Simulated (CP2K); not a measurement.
# ZnPt (P4/mmm) in CP2K: equation of state

How stiff is ZnPt in PBE, and what volume does it want? The cell is scaled to several volumes.

All numbers are computed with CP2K 2026.2; they aren't measurements. Logs are shortened: lines on timing, memory, paths and dates and some standing lists are left out, and cuts for length are marked.

**1. Starting point**

The structure is tetragonal, space group P4/mmm (No. 123). Conventional cell: a = 2.864 Å, b = 2.864 Å, c = 3.510 Å, α = 90.00°, β = 90.00°, γ = 90.00°. Pt (site symmetry 4/mmm) is surrounded by 8 Zn at 2.68 Å and 4 Pt at 2.86 Å. Zn (site symmetry 4/mmm) has 8 Pt at 2.68 Å and 4 Zn at 2.86 Å as nearest neighbours.

**2. Single point, PBE, 14.40 Å³/atom**

Contents of znpt_eos.inp:

```
&GLOBAL
  PROJECT znpt_eos
  RUN_TYPE ENERGY_FORCE
  PRINT_LEVEL LOW
&END GLOBAL
&FORCE_EVAL
  METHOD QS
  STRESS_TENSOR ANALYTICAL
  &DFT
    BASIS_SET_FILE_NAME BASIS_MOLOPT_UZH
    POTENTIAL_FILE_NAME POTENTIAL_UZH
    &MGRID
      CUTOFF 450
      REL_CUTOFF 60
      NGRIDS 4
    &END MGRID
    &QS
      METHOD GPW
      EPS_DEFAULT 1.0E-10
    &END QS
    &KPOINTS
      SCHEME MONKHORST-PACK 9 9 8
      GAMMA_CENTERED T
      SYMMETRY T
      SYMMETRY_BACKEND SPGLIB
    &END KPOINTS
    &SCF
      SCF_GUESS ATOMIC
      EPS_SCF 1.0E-6
      MAX_SCF 100
      ADDED_MOS 13
      CHOLESKY OFF
      EPS_EIGVAL 1.0E-7
      &DIAGONALIZATION ON
        ALGORITHM STANDARD
      &END DIAGONALIZATION
      &MIXING ON
        METHOD BROYDEN_MIXING
        ALPHA 0.4
        BETA 1.5
        NBUFFER 8
      &END MIXING
      &SMEAR ON
        METHOD FERMI_DIRAC
        ELECTRONIC_TEMPERATURE [K] 580.226
      &END SMEAR
    &END SCF
    &XC
      &XC_FUNCTIONAL PBE
      &END XC_FUNCTIONAL
    &END XC
    &PRINT
      &KPOINTS ON
      &END KPOINTS
      &MULLIKEN ON
      &END MULLIKEN
      &MO ON
        ENERGIES T
        OCCUPATION_NUMBERS T
        &EACH
          QS_SCF 0
        &END EACH
        ADD_LAST NUMERIC
      &END MO
    &END PRINT
  &END DFT
  &SUBSYS
    &CELL
      A 2.8640000000 0.0000000000 0.0000000000
      B 0.0000000000 2.8640000000 0.0000000000
      C 0.0000000000 0.0000000000 3.5100000000
      PERIODIC XYZ
    &END CELL
    &COORD
      SCALED
      Pt  0.0000000000 0.0000000000 0.0000000000
      Zn  0.5000000000 0.5000000000 0.5000000000
    &END COORD
    &KIND Pt
      BASIS_SET TZVP-MOLOPT-PBE-GTH-q18
      POTENTIAL GTH-PBE-q18
    &END KIND
    &KIND Zn
      BASIS_SET TZVP-MOLOPT-PBE-GTH-q12
      POTENTIAL GTH-PBE-q12
    &END KIND
    &PRINT
      &ATOMIC_COORDINATES ON
      &END ATOMIC_COORDINATES
      &CELL ON
      &END CELL
    &END PRINT
  &END SUBSYS
  &PRINT
    &FORCES ON
    &END FORCES
    &STRESS_TENSOR ON
    &END STRESS_TENSOR
  &END PRINT
&END FORCE_EVAL
```

Potentials or basis: POTENTIAL_UZH Pt GTH-PBE-q18, Zn GTH-PBE-q12; TZVP-MOLOPT-PBE-GTH basis.

Command:

```
$ OMP_NUM_THREADS=1 cp2k.psmp -i znpt_eos.inp -o znpt_eos.out
```

znpt_eos.out:

```text

 CP2K| version string:                                       CP2K version 2026.2
 CP2K| Input file name                                              znpt_eos.inp

 GLOBAL| Force Environment number                                              1
 GLOBAL| Basis set file name                                    BASIS_MOLOPT_UZH
 GLOBAL| Potential file name                                       POTENTIAL_UZH
 GLOBAL| MM Potential file name                                     MM_POTENTIAL
 GLOBAL| Coordinate file name                                      __STD_INPUT__
 GLOBAL| Method name                                                        CP2K
 GLOBAL| Project name                                                   znpt_eos
 GLOBAL| Run type                                                   ENERGY_FORCE
 GLOBAL| FFT library                                                       FFTW3
[... 6 lines left out ...]
 GLOBAL| Total number of message passing processes                             1
 GLOBAL| Number of threads for this process                                    1
 GLOBAL| CPU model name                                                  UNKNOWN

 CELL| Volume [angstrom^3]:                                            28.790761
 CELL| Vector a [angstrom]:       2.864     0.000     0.000   |a| =     2.864000
 CELL| Vector b [angstrom]:       0.000     2.864     0.000   |b| =     2.864000
 CELL| Vector c [angstrom]:       0.000     0.000     3.510   |c| =     3.510000
 CELL| Angle (b,c), alpha [degree]:                                    90.000000
 CELL| Angle (a,c), beta  [degree]:                                    90.000000
 CELL| Angle (a,b), gamma [degree]:                                    90.000000
 CELL| Numerically orthorhombic:                                             YES
 CELL| Periodicity                                                           XYZ

 CELL_REF| Volume [angstrom^3]:                                        28.790761
 CELL_REF| Vector a [angstrom     2.864     0.000     0.000   |a| =     2.864000
 CELL_REF| Vector b [angstrom     0.000     2.864     0.000   |b| =     2.864000
 CELL_REF| Vector c [angstrom     0.000     0.000     3.510   |c| =     3.510000
 CELL_REF| Angle (b,c), alpha [degree]:                                90.000000
 CELL_REF| Angle (a,c), beta  [degree]:                                90.000000
 CELL_REF| Angle (a,b), gamma [degree]:                                90.000000
 CELL_REF| Numerically orthorhombic:                                         YES
 CELL_REF| Periodicity                                                       XYZ

[... 8 lines left out ...]
 TOTAL NUMBERS AND MAXIMUM NUMBERS

  Total number of            - Atomic kinds:                                   2
                             - Atoms:                                          2
                             - Shell sets:                                     2
                             - Shells:                                        21
                             - Primitive Cartesian functions:                 12
                             - Cartesian basis functions:                     81
                             - Spherical basis functions:                     69

  Maximum angular momentum of- Orbital basis functions:                        3
                             - Local part of the GTH pseudopotential:          2
                             - Non-local part of the GTH pseudopotential:      5
[... 104 lines left out ...]
     5 Broy./Diag. 0.40E+00    6.3     0.00422195      -180.8076301003 -1.89E-03
     6 Broy./Diag. 0.40E+00    6.2     0.00325597      -180.8185074722 -1.09E-02
     7 Broy./Diag. 0.40E+00    6.3     0.00189315      -180.8146340653  3.87E-03
     8 Broy./Diag. 0.40E+00    6.3     0.00020564      -180.8148256440 -1.92E-04
     9 Broy./Diag. 0.40E+00    6.2     0.00034869      -180.8153799956 -5.54E-04
    10 Broy./Diag. 0.40E+00    6.2     0.00004640      -180.8154545059 -7.45E-05
    11 Broy./Diag. 0.40E+00    6.2     0.00001343      -180.8154303624  2.41E-05
    12 Broy./Diag. 0.40E+00    6.2     0.00001343      -180.8154287136  1.65E-06
    13 Broy./Diag. 0.40E+00    6.2     0.00000154      -180.8154301885 -1.47E-06
    14 Broy./Diag. 0.40E+00    6.2     0.00000081      -180.8154302478 -5.92E-08

  *** SCF run converged in    14 steps ***

  Electronic density on regular grids:        -29.9999999980        0.0000000020
  Core density on regular grids:               29.9999999978       -0.0000000022
  Total charge density on r-space grids:       -0.0000000002
  Total charge density g-space grids:          -0.0000000002

  Overlap energy of the core charge distribution:               0.00000000044785
  Self energy of the core charge distribution:               -262.49091051152834
  Core Hamiltonian energy:                                     66.18349248711473
  Hartree energy:                                              36.28505036293640
  Exchange-correlation energy:                                -20.79292981208629
  Electronic entropic energy:                                  -0.00013277505807
  Fermi energy:                                                 0.42350609633758

  Total energy:                                              -180.81543024775274
  Total energy (extrapolated to T->0):                       -180.81536386022370

 MO| EIGENVALUES AND OCCUPATION NUMBERS FOR K POINT 1
 MO|
 MO|  Index      Eigenvalue [a.u.]        Eigenvalue [eV]             Occupation
 MO|      1              -3.180043             -86.533375               2.000000
 MO|      2              -1.518740             -41.327011               2.000000
 MO|      3              -1.518731             -41.326761               2.000000
 MO|      4              -1.515302             -41.233468               2.000000
 MO|      5               0.146828               3.995385               2.000000
 MO|      6               0.153074               4.165348               2.000000
[... 462 lines left out ...]
 MO|     27               1.417649              38.576194               0.000000
 MO|     28               1.453788              39.559582               0.000000
 MO| Sum:                                                              30.000000
 MO| E(Fermi):            0.423506 a.u.         11.524187 eV

 [... the levels of further k-points ...]

 !-----------------------------------------------------------------------------!
                     Mulliken Population Analysis

 #  Atom  Element  Kind  Atomic population                           Net charge
       1     Pt       1         17.988753                              0.011247
       2     Zn       2         12.011247                             -0.011247
 # Total charge                             30.000000                 -0.000000

 !-----------------------------------------------------------------------------!

 ENERGY| Total FORCE_EVAL ( QS ) energy [hartree]           -180.815430579383786

 FORCES| Atomic forces [hartree/bohr]
 FORCES|   Atom     x               y               z               |f|
 FORCES|      1  1.35324967E-08  1.35307260E-08  1.57692167E-08   2.47967177E-08
 FORCES|      2  6.29418814E-09  6.29586292E-09 -3.40273631E-12   8.90251121E-09
 FORCES| Sum     1.98266849E-08  1.98265889E-08  1.57658139E-08
 FORCES| Total atomic force                                       3.21675605E-08

 STRESS| Analytical stress tensor [bar]
 STRESS|                        x                   y                   z
 STRESS|      x        3.29935251510E+04   1.00351661727E-02   9.19687722826E-03
 STRESS|      y        1.00351661727E-02   3.29935251514E+04   9.20026668712E-03
 STRESS|      z        9.19687722826E-03   9.20026668712E-03   2.67728827628E+04
 STRESS| 1/3 Trace                                             3.09199776884E+04
 STRESS| Determinant                                           2.91442293268E+13

 STRESS| Eigenvectors and eigenvalues of the analytical stress tensor [bar]
 STRESS|                        1                   2                   3
 STRESS| Eigenvalues   2.67728827628E+04   3.29935151160E+04   3.29935351864E+04
 STRESS|      x          -0.000001478443      0.707112467353      0.707101094973
 STRESS|      y          -0.000001478987     -0.707101094975      0.707112467351
 STRESS|      z           0.999999999998     -0.000000000368      0.000002091219
```

Wall time 1.8 min (1 thread of Arm Neoverse V2, shared host); peak memory 0.42 GiB.

What came out:

```
Free energy            : -4920.2381 eV
Pressure               : 3.1 GPa
Band gap on the k mesh : none (metal or under the smearing width)
Mulliken charges       : Pt +0.01; Zn -0.01 e
```

Caveat: Mulliken charges move with the basis; the basis of atomic orbitals isn't converged, which shifts pressures, moduli and gaps.

**3. Single point, PBE, 14.11 Å³/atom (volume scaled by 0.98)**

znpt_eos.inp, as its differences from that of step 2:

```diff
@@ -11,2 +11,3 @@
     POTENTIAL_FILE_NAME POTENTIAL_UZH
+    WFN_RESTART_FILE_NAME previous-RESTART.kp
     &MGRID
@@ -27,3 +28,3 @@
     &SCF
-      SCF_GUESS ATOMIC
+      SCF_GUESS RESTART
       EPS_SCF 1.0E-6
@@ -68,5 +69,5 @@
     &CELL
-      A 2.8640000000 0.0000000000 0.0000000000
-      B 0.0000000000 2.8640000000 0.0000000000
-      C 0.0000000000 0.0000000000 3.5100000000
+      A 2.8447779443 0.0000000000 0.0000000000
+      B 0.0000000000 2.8447779443 0.0000000000
+      C 0.0000000000 0.0000000000 3.4864422432
       PERIODIC XYZ
```

Potentials or basis: POTENTIAL_UZH Pt GTH-PBE-q18, Zn GTH-PBE-q12; TZVP-MOLOPT-PBE-GTH basis.

Command:

```
$ OMP_NUM_THREADS=1 cp2k.psmp -i znpt_eos.inp -o znpt_eos.out
```

Run time: 90 s. Hardware: 1 thread of Arm Neoverse V2, shared host; peak memory 0.43 GiB.

Results (log left out):

```
Free energy            : -4920.2197 eV
Pressure               : 7.2 GPa
Band gap on the k mesh : none (metal or under the smearing width)
```

Caveat: Mulliken charges move with the basis; the basis of atomic orbitals isn't converged, which shifts pressures, moduli and gaps.

**4. Single point, PBE, 14.68 Å³/atom (volume scaled by 1.02)**

znpt_eos.inp, as its differences from that of step 3:

```diff
@@ -69,5 +69,5 @@
     &CELL
-      A 2.8447779443 0.0000000000 0.0000000000
-      B 0.0000000000 2.8447779443 0.0000000000
-      C 0.0000000000 0.0000000000 3.4864422432
+      A 2.8829674402 0.0000000000 0.0000000000
+      B 0.0000000000 2.8829674402 0.0000000000
+      C 0.0000000000 0.0000000000 3.5332457106
       PERIODIC XYZ
```

Command:

```
$ OMP_NUM_THREADS=1 cp2k.psmp -i znpt_eos.inp -o znpt_eos.out
```

Wall time 87 s (1 thread of Arm Neoverse V2, shared host); peak memory 0.42 GiB.

Results (log left out):

```yaml
Free_energy: -4920.2425 eV
Pressure: -0.5 GPa
Band_gap_on_the_k_mesh: none (metal or under the smearing width)
Mulliken_charges: Pt +0.02; Zn -0.02 e
```

Caveat: Mulliken charges move with the basis; the basis of atomic orbitals isn't converged, which shifts pressures, moduli and gaps.

**5. Single point, PBE, 13.82 Å³/atom (volume scaled by 0.96)**

znpt_eos.inp, as its differences from that of step 4:

```diff
@@ -69,5 +69,5 @@
     &CELL
-      A 2.8829674402 0.0000000000 0.0000000000
-      B 0.0000000000 2.8829674402 0.0000000000
-      C 0.0000000000 0.0000000000 3.5332457106
+      A 2.8252925524 0.0000000000 0.0000000000
+      B 0.0000000000 2.8252925524 0.0000000000
+      C 0.0000000000 0.0000000000 3.4625617524
       PERIODIC XYZ
```

Command:

```
$ OMP_NUM_THREADS=1 cp2k.psmp -i znpt_eos.inp -o znpt_eos.out
```

Run time: 98 s. Hardware: 1 thread of Arm Neoverse V2, shared host; peak memory 0.43 GiB.

The run converged. Its results:

```yaml
Free_energy: -4920.1857 eV
Pressure: 11.8 GPa
Band_gap_on_the_k_mesh: none (metal or under the smearing width)
```

Caveat: Mulliken charges move with the basis; the basis of atomic orbitals isn't converged, which shifts pressures, moduli and gaps.

**6. Single point, PBE, 14.97 Å³/atom (volume scaled by 1.04)**

znpt_eos.inp, as its differences from that of step 5:

```diff
@@ -69,5 +69,5 @@
     &CELL
-      A 2.8252925524 0.0000000000 0.0000000000
-      B 0.0000000000 2.8252925524 0.0000000000
-      C 0.0000000000 0.0000000000 3.4625617524
+      A 2.9016885325 0.0000000000 0.0000000000
+      B 0.0000000000 2.9016885325 0.0000000000
+      C 0.0000000000 0.0000000000 3.5561895074
       PERIODIC XYZ
```

Potentials or basis: POTENTIAL_UZH Pt GTH-PBE-q18, Zn GTH-PBE-q12; TZVP-MOLOPT-PBE-GTH basis.

Command:

```
$ OMP_NUM_THREADS=1 cp2k.psmp -i znpt_eos.inp -o znpt_eos.out
```

Wall time 1.9 min (1 thread of Arm Neoverse V2, shared host); peak memory 0.41 GiB.

It converged, with:

| Item | Value |
| --- | --- |
| Free energy | -4920.2347 eV |
| Pressure | -3.8 GPa |
| Band gap on the k mesh | none (metal or under the smearing width) |
| Mulliken charges | Pt +0.02; Zn -0.02 e |

Caveat: Mulliken charges move with the basis; the basis of atomic orbitals isn't converged, which shifts pressures, moduli and gaps.

**7. Single point, PBE, 13.53 Å³/atom (volume scaled by 0.94)**

znpt_eos.inp, as its differences from that of step 6:

```diff
@@ -69,5 +69,5 @@
     &CELL
-      A 2.9016885325 0.0000000000 0.0000000000
-      B 0.0000000000 2.9016885325 0.0000000000
-      C 0.0000000000 0.0000000000 3.5561895074
+      A 2.8055346154 0.0000000000 0.0000000000
+      B 0.0000000000 2.8055346154 0.0000000000
+      C 0.0000000000 0.0000000000 3.4383472416
       PERIODIC XYZ
```

Command:

```
$ OMP_NUM_THREADS=1 cp2k.psmp -i znpt_eos.inp -o znpt_eos.out
```

It took 2.1 min on 1 thread of Arm Neoverse V2, shared host; peak memory 0.43 GiB.

Results (log left out):

* Free energy: -4920.1302 eV
* Pressure: 17.0 GPa
* Band gap on the k mesh: none (metal or under the smearing width)
* Mulliken charges: Pt -0.01; Zn +0.01 e

Caveat: Mulliken charges move with the basis; the basis of atomic orbitals isn't converged, which shifts pressures, moduli and gaps.

**8. Single point, PBE, 15.26 Å³/atom (volume scaled by 1.06)**

znpt_eos.inp, as its differences from that of step 7:

```diff
@@ -69,5 +69,5 @@
     &CELL
-      A 2.8055346154 0.0000000000 0.0000000000
-      B 0.0000000000 2.8055346154 0.0000000000
-      C 0.0000000000 0.0000000000 3.4383472416
+      A 2.9201711234 0.0000000000 0.0000000000
+      B 0.0000000000 2.9201711234 0.0000000000
+      C 0.0000000000 0.0000000000 3.5788410067
       PERIODIC XYZ
```

Command:

```
$ OMP_NUM_THREADS=1 cp2k.psmp -i znpt_eos.inp -o znpt_eos.out
```

Run time: 86 s. Hardware: 1 thread of Arm Neoverse V2, shared host; peak memory 0.41 GiB.

The run converged. Its results:

* Free energy: -4920.2160 eV
* Pressure: -6.6 GPa
* Band gap on the k mesh: none (metal or under the smearing width)
* Mulliken charges: Pt +0.03; Zn -0.03 e

Caveat: Mulliken charges move with the basis; the basis of atomic orbitals isn't converged, which shifts pressures, moduli and gaps.

**9. Equation of state, PBE**

Potentials or basis: POTENTIAL_UZH Pt GTH-PBE-q18, Zn GTH-PBE-q12; TZVP-MOLOPT-PBE-GTH basis.

No new run: the results of the series are fitted here.

What came out:

| Property | Result |
| --- | --- |
| Equilibrium volume | 14.63 Å³/atom (rough: see the caveat) |
| Bulk modulus at fixed shape and positions | 176 GPa (rough) |

Energy against volume, from the lowest point:
| volume (Å³/atom) | energy (meV/atom) |
| --- | --- |
| 13.532 | 56.19 |
| 13.820 | 28.41 |
| 14.107 | 11.40 |
| 14.395 | 2.23 |
| 14.683 | 0.00 |
| 14.971 | 3.92 |
| 15.259 | 13.27 |

Caveat: the fit is doubtful: noisy points or a state that changes with volume; the cell was scaled at fixed shape and fractional positions, which overstates the stiffness of a crystal with free parameters, most of all of layers and chains; the basis of atomic orbitals isn't converged, which shifts pressures, moduli and gaps.
